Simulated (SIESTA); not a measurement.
# AlAs: relaxation of cell and atoms with LDA

Crystal: AlAs.

```
As Al
1.0
     0.00000    2.83040    2.83040
     2.83040    0.00000    2.83040
     2.83040    2.83040    0.00000
As Al
1 1
Direct
  0.75000 0.75000 0.75000
  0.00000 0.00000 0.00000
```

- Program: SIESTA 5.4.2
- Task: relaxation of cell and atoms
- Functional: LDA
- Potentials or basis: PseudoDojo 0.4 standard (LDA files)
- Basis: DZP (energy shift 0.002 Ry; radii capped at 9.5 bohr)
- Grid cutoff: 500 Ry
- Energy shift: 0.002 Ry
- k mesh: 6 × 6 × 6
- Occupations: fermi-dirac, width 0.05 eV
- Spin: no spin polarisation
- optimiser: Broyden
- force tolerance: 0.01 eV/Å
- stress tolerance (GPa): 0.05

```yaml
Pressure_after_relaxing: 0.0 GPa
Band_gap_on_the_k_mesh: 1.54 eV, indirect (least direct gap 2.09 eV)
```

Final structure:
```cif
data_structure
_symmetry_space_group_name_H-M 'P 1'
_symmetry_Int_Tables_number 1
_cell_length_a 4.0028
_cell_length_b 4.0028
_cell_length_c 4.0028
_cell_angle_alpha 60.000
_cell_angle_beta 60.000
_cell_angle_gamma 60.000
_cell_volume 45.35
loop_
_atom_site_label
_atom_site_type_symbol
_atom_site_fract_x
_atom_site_fract_y
_atom_site_fract_z
_atom_site_occupancy
As1 As 0.75000 0.75000 0.75000 1
Al1 Al 0.00000 0.00000 0.00000 1
```

Levels at points of the mesh, in eV from the valence-band top:
```csv
k point,band 7,band 8,band 9,band 10,band 11,band 12
"(0.00, 0.00, 0.00)",0.00,0.00,0.00,2.09,4.56,4.56
"(0.50, 0.00, 0.00)",-5.61,-0.83,-0.83,2.18,4.99,4.99
"(0.00, 0.50, 0.00)",-5.61,-0.83,-0.83,2.18,4.99,4.99
"(0.50, 0.50, 0.00)",-5.46,-2.19,-2.19,1.54,2.49,10.38
"(0.00, 0.00, 0.50)",-5.61,-0.83,-0.83,2.18,4.99,4.99
"(0.50, 0.00, 0.50)",-5.46,-2.19,-2.19,1.54,2.49,10.38
"(0.00, 0.50, 0.50)",-5.46,-2.19,-2.19,1.54,2.49,10.38
"(0.50, 0.50, 0.50)",-5.61,-0.83,-0.83,2.18,4.99,4.99
```

Wall time 36 s on 1 thread of Arm Neoverse V1 (shared host), peak memory 0.26 GiB.

Caveat: the relaxation stopped at its first step, so nothing moved; semicore shells carry a single zeta, which can move pressures by several GPa and volumes by a few percent; the basis of atomic orbitals isn't converged, which shifts pressures, moduli and gaps. LDA gaps usually lie below the measured ones, often by a third to a half.
